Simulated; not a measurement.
## MnPd: how the axes shrink under pressure

MnPd, P4/mmm, a = 3.010 Å, c = 3.350 Å. The structure is a Materials Project entry; whether it is the stable form wasn't checked. The program: PBE, PAW, 420 eV, Γ-centred 14×14×12 mesh on 2 atoms, Gaussian smearing 0.10 eV; collinear spin, largest moment 3.9 μB. Cell and atoms are relaxed at each pressure, and no other structure is tried, so the rows at high pressure may lie past a change of phase. y = 100 ln(c/c0) with c0 = 3.3504 Å, so nearly a change in per cent. The pressures are the targets, met within 0.06 GPa.

```
P (GPa) y  100 ln(a/a0)
   -2.0   0.44          0.55
    0.0   0.00          0.00
    2.0  -0.44         -0.50
    5.0  -1.02         -1.17
   10.0      ?             ?
   20.0  -0.78         -5.34
   40.0  -2.09         -8.53
```

Q: Fit y = c1 P + c2 P² to the other rows, give the linear compressibility along c, and predict the missing y.

A: Least squares on the rows shown. y = −0.06997 P + 0.0005017 P². The linear compressibility along c is −c1/100 = 0.70 per TPa, against 3.04 along a from the same fit to the last column (its missing entry is -2.26): the crystal is softer along a at low pressure. The runs next to zero pressure give 2.22 and 2.61, so a parabola over the whole range misstates the start. With a term in P³ added, the coefficient of P becomes -0.2585, 269 % more, which shows how far this figure hangs on the form. At P = 10.0 the fit asked for gives -0.65. The run gave -1.80, so the fit is 1.15 too high, 45 % of the span of the series, against an rms of 0.41 on the fitted rows. With a term in P³ added, a fit to the same known rows predicts -1.20, which recovers part of the miss; the known rows don't hold the rest.

Only parallel moments were tried here. The mesh isn't the same in all rows (14×14×12, 16×16×14). The moments are parallel here; the real alloy orders antiferromagnetically, with another cell and stiffness.

Time and hardware: 7 of the runs behind this (inputs of 2 atoms) took 52 s to 3.2 min of wall time each (median 82 s), on one thread of Arm Neoverse V1 (where recorded). For example: PBE cell relaxation, 97 s. Some hosts were shared with other jobs. The program was a development build.
